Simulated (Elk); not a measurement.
## BAs: near-edge spectrum at the B K edge

```xyz
2
Lattice="0.0000 2.4096 2.4096 2.4096 0.0000 2.4096 2.4096 2.4096 0.0000" Properties=species:S:1:pos:R:3 pbc="T T T"
B     3.6144    3.6144    3.6144
As    0.0000    0.0000    0.0000
```

Atom numbers follow the list: B1, As2.

The cell is the one relaxed in the Materials Project (mp-10044), not relaxed further here; entries there can be hypothetical.

All numbers below come from DFT, PBE, all-electron APW+lo, Dirac cores, scalar-relativistic bands (Elk 11.2.3 with local patches).

Sampling and basis: a Γ-centred 9×9×9 k mesh, Fermi–Dirac smearing of 0.272 eV, R·Kmax = 8 on the mean sphere radius, lmax = 10, no spin polarisation; no run of a second program bears this one out, and levels, gaps and moments can depend on Elk's basis and start.

The B 1s shell is put among the bands by a local orbital, and Im ε is summed over dipole transitions between independent particles: no core hole and no many-body shifts, Lorentzian width 0.27 eV, then smoothed by a Gaussian of σ = 0.45 eV. The mean is that of the xx, yy and zz components. Energies count from the threshold (the core level to the lowest empty state), 175 eV on the Kohn–Sham scale; measured edges lie higher. Heights depend on the basis. Peak positions grow less certain, by 1 to 2 eV, past some 12 eV over an onset, and fine ripples come from the finite k mesh.

Q: Where do the distinct peaks (prominence of 5 units or more within the range shown) of the orientation-averaged spectrum lie (height, with the largest as 100)?

A: 5.6 eV (91), 7.6 eV (87), 10.2 eV (100), 14.9 eV (69).

Q: Tabulate the spectrum, scaled to 100 at the maximum of the mean.

A: 
```tsv
E − threshold (eV)	mean
-1.4	3
-0.5	6
0.5	18
1.4	48
2.4	68
3.4	74
4.3	81
5.3	89
6.2	81
7.2	79
8.1	78
9.1	67
10.0	99
11.0	76
11.9	43
12.9	44
13.8	48
14.8	68
15.7	43
16.7	21
17.6	25
```

Timing: the Elk run behind this (2 atoms in its input) took 2.2 min (wall time) on one thread (processor not recorded).
